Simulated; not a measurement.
# A sublattice moved along a line in LiPb

Computed with an electronic-structure code, DFT PBEsol, scalar-relativistic, plane waves, PAW. Cutoff 420 eV, Γ-centred 12×12×12 k-points, Gaussian smearing of 0.15 eV. Spin–orbit coupling is left out, which can shift energies with elements as heavy as these. No spin polarisation. Energies are free energies at this smearing, counted from the undisturbed cell; pressure is positive in compression.

The starting cell (as given, not relaxed at this level; it stands at -0.8 GPa, and it needn't be the usual structure):

```xyz
2
Lattice="2.4935 1.4396 2.0627 -2.4935 1.4396 2.0627 0.0000 -2.8792 2.0627" Properties=species:S:1:pos:R:3 pbc="T T T"
Li    0.0000    0.0000    3.0940
Pb    0.0000    0.0000    0.0000
```

Every Pb atom is moved by x along the Cartesian unit vector (0.000, -0.941, -0.337); the cell and all other atoms stay fixed. The cell is metallic on the mesh throughout.

```
  x (Å)  ΔE (meV/cell)
-0.5000          229.0
-0.2500           50.9
 0.0000            0.0
 0.0625            3.1
 0.1250           12.4
 0.1875           28.1
 0.3125           81.3
 0.3750          120.3
 0.4375          169.1
```

(1) Predict the force along x on the moved atoms (eV/Å) at each point.

## Answers

(1)
```tsv
x (Å)	force along x on the moved atoms (eV/Å)
-0.5000	1.06
-0.2500	0.42
0.0000	0.00
0.0625	-0.10
0.1250	-0.20
0.1875	-0.31
0.3125	-0.55
0.3750	-0.70
0.4375	-0.87
```

Cost: 9 of the runs behind this (PBEsol single point; inputs of 2 atoms) took 6.1 to 40 s of wall time each (median 28 s), on one thread of Arm Neoverse V1. Launch command: `dft run input.yaml --threads 1 --pin off --max-ram 2560MiB --backend cpu --events-out ev --progress --plain --runs-dir out`. The hosts were shared, so the times are rough. The program was a development build.
